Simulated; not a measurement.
## NaBH₄: what each run costs

Cell: 12 atoms, space group P-42_1c, a = 4.319 Å, b = 4.319 Å, c = 5.757 Å, α = 90.00°, β = 90.00°, γ = 90.00°.

All runs are DFT with the program on 1 thread of Arm Neoverse V1 (aarch64; 8 cores open to the job, memory cap 2.5 GiB, no GPU), a shared host.

**Question.** Rank the runs by wall time, shortest first.
A. single point, r2SCAN, 500 eV, 7×7×5 k-points, smearing 0.02 eV
B. single point, PBE, 550 eV, 7×7×5 k-points, smearing 0.02 eV
C. single point, PBE, 420 eV, 7×7×5 k-points, smearing 0.02 eV

**Answer.** C (10 s, 0.36 GiB), B (17 s, 0.41 GiB), A (23 s, 0.51 GiB).
